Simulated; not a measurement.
**ZrIr: reading a single point**

```
Zr Ir
1.0
     3.37054    0.00000    0.00000
     0.00000    3.37054    0.00000
     0.00000    0.00000    3.37054
Zr Ir
1 1
Direct
  0.50000 0.50000 0.50000
  0.00000 0.00000 0.00000
```

Level: PBE, no spin polarisation; 420 eV; 10×10×10 Γ-centred mesh; cold occupations (width 0.1036 eV); the program, fixed geometry.

Question: Is the cell too large or too small?

Answer: The pressure is -9.9 GPa (compression positive), so with the atoms held at these fractions the cell would first shrink.

Question: Describe some of the short contacts.

Answer: Zr–Ir at 2.92 Å: least valence density 0.27 e/Å³ and ELF 0.24 there. Zr–Zr at 3.37 Å: least valence density 0.14 e/Å³ and ELF 0.19 there. Ir–Ir at 3.37 Å: least valence density 0.20 e/Å³ and ELF 0.32 there. These are pseudo-fields; inside the PAW spheres they differ from the all-electron ones.

Question: Are the atoms at rest?

Answer: The forces vanish by the symmetry of the sites.

Question: Is it stable against the elements?

Answer: -0.75 eV an atom against the elements' usual phases (free molecules for gases, crystals otherwise, with no correction for O₂ or N₂), so it is bound against them; other compounds may still compete. Relaxing would lower it.

Question: Which element gives electrons and which takes them?

Answer: Bader charges in e: Zr +1.61, Ir -1.61. In the mean Zr gives up most and Ir takes most.

Question: Metal or insulator?

Answer: It is a metal, with about 2.3 states/eV a cell as the mean within 0.25 eV of the Fermi level, mostly Ir d (44 %) and Zr d (41 %).

Origin: a database entry at a rescaled volume.

Run time: the run behind this (2 atoms in its input) needed 10 s on one thread (processor not recorded). The program was a development build.
